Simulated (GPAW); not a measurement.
# TiS2 (P-3m1) in GPAW: a series of runs

The runs below take TiS2 through single point, with PBE.

All numbers are computed with GPAW 26.7.0; they aren't measurements. Logs are shortened: lines on timing, memory, paths and dates and some standing lists are left out, and cuts for length are marked. The log counts tension as positive stress, the text compression.

## (1) The structure

Symmetry: P-3m1, No. 164, trigonal system. The conventional cell has a = 3.412 Å, b = 3.412 Å, c = 5.695 Å, α = 90.00°, β = 90.00°, γ = 120.00°. Ti (site symmetry -3m) has 6 S at 2.43 Å as nearest neighbours. S (site symmetry 3m) has 3 Ti at 2.43 Å as nearest neighbours.

## (2) Single point, PBE

run.py reads:

```python
from ase.dft.bandgap import bandgap
from ase.io import read, write
from ase.units import GPa
from gpaw import GPAW, PW

atoms = read('POSCAR')

calc = GPAW(mode=PW(600),
            xc='PBE',
            kpts={'size': (9, 9, 5), 'gamma': True},
            occupations={'name': 'methfessel-paxton', 'order': 0, 'width': 0.012},
            nbands=24,
            convergence={'density': 1e-05, 'energy': 1e-05},
            maxiter=150,
            txt='gpaw.txt')
atoms.calc = calc
energy = atoms.get_potential_energy()
forces = atoms.get_forces()
stress = atoms.get_stress()
calc.write('gs.gpw')
write('result.traj', atoms)
print(f'Energy: {energy:.6f} eV')
print('Forces (eV/A):')
print(forces.round(4))
print('Stress (GPa):', (stress / GPa).round(3))
print('Fermi level:', round(calc.get_fermi_level(), 4), 'eV')
print(f'Gap: {bandgap(calc)[0]:.4f} eV, direct: {bandgap(calc, direct=True)[0]:.4f} eV')
```

POSCAR reads:

```
TiS2
1.0
    3.4120000000      0.0000000000      0.0000000000
   -1.7060000000      2.9548786777      0.0000000000
    0.0000000000      0.0000000000      5.6950000000
Ti S
1 2
Direct
    0.0000000000      0.0000000000      0.0000000000
    0.6666666667      0.3333333333      0.7500000000
    0.3333333333      0.6666666667      0.2500000000
```

Potentials or basis: GPAW PAW data sets (gpaw-data 1.2.1), pw.

Started as:

```
OMP_NUM_THREADS=1 python run.py
```

gpaw.txt:

```text
__  _  _
 | _ |_)|_||  |
 |__||  | ||/\| - 26.7.0

Input parameters:
  mode=PW(ecut=600.0),
  convergence={'density': 1e-05, 'energy': 1e-05},
  kpts=MonkhorstPack(size=(9, 9, 5), gamma=True),
  maxiter=150,
  nbands=24,
  occupations=Occupations(name='methfessel-paxton', order=0, width=0.012),
  xc=XC(name='PBE')

Diagonalizing LCAO Hamiltonian
Converting LCAO to pw mode

            S

         S

       Ti

Atoms  # Å, Bohr magnetons
|   | symbol |         x |        y |        z |    initial magnetic moments |
|---|--------|-----------|----------|----------|-----------------------------|
| 0 |     Ti |  0.000000 | 0.000000 | 0.000000 | ( 0.0000,  0.0000,  0.0000) |
| 1 |      S |  1.706000 | 0.984960 | 4.271250 | ( 0.0000,  0.0000,  0.0000) |
| 2 |      S | -0.000000 | 1.969919 | 1.423750 | ( 0.0000,  0.0000,  0.0000) |

Unit cell  # Å
| periodic |         x |        y |        z |  lengths |     angles |
|----------|-----------|----------|----------|----------|------------|
|      yes |  3.412000 | 0.000000 | 0.000000 | 3.412000 |  90.000000 |
|      yes | -1.706000 | 2.954879 | 0.000000 | 3.412000 |  90.000000 |
|      yes |  0.000000 | 0.000000 | 5.695000 | 5.695000 | 120.000000 |

Number of symmetries: 12
Symmetry operations  # r_c * U_cc + t_c -> r_c
|    | kind |            matrix            |
|----|------|------------------------------|
|  0 |  σ   |  1, 1, 0,  0,-1, 0,  0, 0, 1 |
|  1 |  S6  |  1, 1, 0, -1, 0, 0,  0, 0,-1 |
|  2 |  E   |  1, 0, 0,  0, 1, 0,  0, 0, 1 |
|  3 |  C2  |  1, 0, 0, -1,-1, 0,  0, 0,-1 |
|  4 |  C2  |  0, 1, 0,  1, 0, 0,  0, 0,-1 |
|  5 |  C3  |  0, 1, 0, -1,-1, 0,  0, 0, 1 |
|  6 |  S6  |  0,-1, 0,  1, 1, 0,  0, 0,-1 |
|  7 |  σ   |  0,-1, 0, -1, 0, 0,  0, 0, 1 |
|  8 |  σ   | -1, 0, 0,  1, 1, 0,  0, 0, 1 |
|  9 |  i   | -1, 0, 0,  0,-1, 0,  0, 0,-1 |
| 10 |  C3  | -1,-1, 0,  1, 0, 0,  0, 0, 1 |
| 11 |  C2  | -1,-1, 0,  0, 1, 0,  0, 0,-1 |

BZ-sampling:
  Number of BZ points: 405
  Number of IBZ points: 50

  Monkhorst-Pack size: [9, 9, 5]
  Monkhorst-Pack shift: [0, 0, 0]

K-points  # in reciprocal-cell coordinates
|     |                                coordinates |     weight |
|-----|--------------------------------------------|------------|
|   0 | (  0.00000000,   0.00000000,   0.00000000) | 0.00246914 |
|   1 | (  0.00000000,   0.00000000,   0.20000000) | 0.00493827 |
|   2 | (  0.00000000,   0.00000000,   0.40000000) | 0.00493827 |
|   3 | (  0.11111111,   0.00000000,  -0.40000000) | 0.01481481 |
|   4 | (  0.11111111,   0.00000000,  -0.20000000) | 0.01481481 |
|   5 | (  0.11111111,   0.00000000,   0.00000000) | 0.01481481 |
|   6 | (  0.11111111,   0.00000000,   0.20000000) | 0.01481481 |
|   7 | (  0.11111111,   0.00000000,   0.40000000) | 0.01481481 |
|   8 | (  0.22222222,  -0.11111111,   0.00000000) | 0.01481481 |
|   9 | (  0.22222222,  -0.11111111,   0.20000000) | 0.02962963 |
| ... |                                            |            |
|  49 | (  0.44444444,   0.44444444,   0.40000000) | 0.02962963 |

Plane wave coefficients: 1943
Cutoff: 600.0 eV

Spin-components: 1 (collinear spins)
Bands:           24
Projectors:      16
Spin-degeneracy: 2
Datatype:        complex128

Parallelization:
  kpt:    1
  domain: 1
  band:   1

Density:
  Valence electrons: 24.0
  Components: 1
  Grid points: [20 20 35]
  Charge: 0.0  # |e|

Potential:
  Grid points: [20 20 35]

species:
  Ti:
    name:    Titanium
    Z:       22.0
    valence: 12
    core:    10
    charge:  0.0  # [|e|]
    compensation charges:
      type: gauss
      rc: 0.38  # [Å]
      lmax: 2
    cutoffs:
      filter: 2.23  # [Å]
      core: 1.02  # [Å]
    projectors
    | kind |    occ | energy [eV] | rcut [Å] |
    |------|--------|-------------|----------|
    |   3s |  2.000 |     -62.623 |    1.270 |
    |   4s |  2.000 |      -4.466 |    1.270 |
    |   3p |  6.000 |     -38.862 |    1.058 |
    |   4p |  0.000 |      -1.466 |    1.058 |
    |   3d |  2.000 |      -4.258 |    1.058 |
    |    d |        |      22.953 |    1.058 |

    Using partial waves for Ti as LCAO basis

  S:
    name:    Sulfur
    Z:       16.0
    valence: 6
    core:    10
    charge:  0.0  # [|e|]
    compensation charges:
      type: gauss
      rc: 0.24  # [Å]
      lmax: 2
    cutoffs:
      filter: 1.77  # [Å]
      core: 1.66  # [Å]
    projectors
    | kind |    occ | energy [eV] | rcut [Å] |
    |------|--------|-------------|----------|
    |   3s |  2.000 |     -17.254 |    0.974 |
    |   3p |  4.000 |      -7.008 |    0.979 |
    |    s |        |       9.957 |    0.974 |
    |    p |        |      20.203 |    0.979 |
    |    d |        |       0.000 |    0.900 |

    Using partial waves for S as LCAO basis

Reference energy: -44939.254077  # eV

eigensolver:
  PPCG
  Converge bands: occupied
  niter=2

density mixing:
  MSR1-Mixer
  Pratt-step length: 0.05
  Maximum mixing coefficient: 0.75
  Old densities: 10
  SVD Regularization: 0.005
  Good broyden scale: 1.0
  Trust region scale: 1.0
  Backstep threshold: 4.0
  History deletion threshold: 6.0
  Fourier metric: weight=20.0, sigma=0.015

occupation numbers:
  Methfessel-Paxton:
    width: 0.0120  # eV
    order: 0

poisson solver:
  ecut: 4800.0  # eV

xc functional:
  name: PBE with 2 nearest neighbor stencil

convergence criteria:
- Maximum integral of absolute [dens]ity change: 1e-05 electrons / valence electron
- Maximum [total energy] change in last 3 cyles: 1e-05 eV / valence electron
- Maximum integral of absolute [eigenst]ate change: 4e-08 eV^2 / valence electron
maximum number of iterations: 150

SCF iterations
|iter     | |      energy | eigst |  dens |
|---------|-|-------------|-------|-------|
|iter:   1| |  -19.530511 | +0.10 |       |
|iter:   2| |  -19.262550 | -2.01 | -1.04 |
|iter:   3| |  -18.704971 | -1.52 | -1.11 |
|iter:   4| |  -18.713268 | -2.87 | -1.55 |
|iter:   5| |  -18.729070 | -3.18 | -1.78 |
|iter:   6| |  -18.718798 | -3.53 | -2.00 |
|iter:   7| |  -18.718750 | -5.12 | -2.90 |
|iter:   8| |  -18.718738c| -5.87 | -3.43 |
|iter:   9| |  -18.718742c| -7.07 | -3.75 |
|iter:  10| |  -18.718741c| -7.89c| -4.36 |
|iter:  11| |  -18.718741c| -8.44c| -5.13c|

Converged in 11 steps
Energy contributions relative to reference atoms: (reference = -44939.254077)

Energy contributions:
  Kinetic:          19.282771
  Coulomb:         -21.923056
  Zero:              0.274567
  External:          0.000000
  Xc:              -16.352976
  Entropy:          -0.000094
  Spinorbit:         0.000000
  ----------------------------
  Free energy:     -18.718788
  Extrapolated:    -18.718741

dipole moment: (-5.456423, -9.450801, -18.214729)  # |e|*Ang

Fermi level: 5.852
Eigenvalues  # (at kpt = [0.000, 0.000, 0.000])
| band index |      eig [eV] | occ [0-2] |
|------------|---------------|-----------|
|          0 |       -51.789 |     2.000 |
|        ... |               |           |
|          2 |       -27.981 |     2.000 |
|          3 |       -27.981 |     2.000 |
|          4 |        -7.897 |     2.000 |
|          5 |        -6.220 |     2.000 |
|          6 |         0.532 |     2.000 |
|          7 |         3.091 |     2.000 |
|          8 |         3.091 |     2.000 |
|          9 |         5.830 |     1.988 |
|         10 |         5.922 |     0.000 |
|         11 |         5.922 |     0.000 |
|         12 |         6.351 |     0.000 |
|         13 |         6.352 |     0.000 |
|         14 |         6.767 |     0.000 |
|         15 |         9.297 |     0.000 |
|         16 |         9.297 |     0.000 |
|         17 |        11.909 |     0.000 |
|        ... |               |           |
|         23 |        18.261 |     0.000 |

No gap
No difference between direct/indirect transitions

Forces  # eV/Ang
|       x |        y |        z |
|---------|----------|----------|
| 0.00000 |  0.00000 |  0.00000 |  # Ti   0
| 0.00000 |  0.00000 |  0.09247 |  # S    1
| 0.00000 | -0.00000 | -0.09247 |  # S    2

Stress tensor  # eV/Ang^3
|        x |         y |         z |
|----------|-----------|-----------|
| 0.000078 |  0.000000 |  0.000000 |
| 0.000000 |  0.000078 | -0.000000 |
| 0.000000 | -0.000000 | -0.007246 |

# Writing to gs.gpw (mode='')
```

It took 41 s on 1 thread of Arm Neoverse V1, shared host; peak memory 0.2 GiB.

Results:

* Free energy: -18.7188 eV
* Pressure: 0.4 GPa
* Largest force: 0.092 eV/Å
* Band gap on the k mesh: none (metal or under the smearing width)

Forces on the atoms (eV/Å):
```
Ti   0.000  0.000  0.000
S    0.000  0.000  0.092
S    0.000  0.000 -0.092
```

## (3) Single point, PBE

run.py, as its differences from that of step 2:

```diff
@@ -10,3 +10,3 @@
             kpts={'size': (9, 9, 5), 'gamma': True},
-            occupations={'name': 'methfessel-paxton', 'order': 0, 'width': 0.012},
+            occupations={'name': 'methfessel-paxton', 'order': 0, 'width': 0.013000000000000001},
             nbands=24,
```

POSCAR is that of step 2.

Potentials or basis: GPAW PAW data sets (gpaw-data 1.2.1), pw.

Started as:

```
OMP_NUM_THREADS=1 python run.py
```

Wall time 41 s (1 thread of Arm Neoverse V1, shared host); peak memory 0.2 GiB.

Results (log left out):

- Free energy: -18.7188 eV
- Pressure: 0.4 GPa
- Largest force: 0.093 eV/Å
- Band gap on the k mesh: none (metal or under the smearing width)

Forces in eV/Å, atoms in the order of the input:
```
Ti   0.000  0.000  0.000
S    0.000  0.000  0.093
S    0.000  0.000 -0.093
```

Stress tensor (GPa, compression positive):
```
-0.01  0.00  0.00
 0.00 -0.01  0.00
 0.00  0.00  1.16
```

Levels at points of the mesh, in eV from the Fermi level:
| k point | band 9 | band 10 | band 11 | band 12 | band 13 | band 14 | band 15 | band 16 |
| --- | --- | --- | --- | --- | --- | --- | --- | --- |
| (0.00, 0.00, 0.00) | -2.76 | -0.02 | 0.07 | 0.07 | 0.50 | 0.50 | 0.92 | 3.45 |

(Part 1 of 2 ends here.)
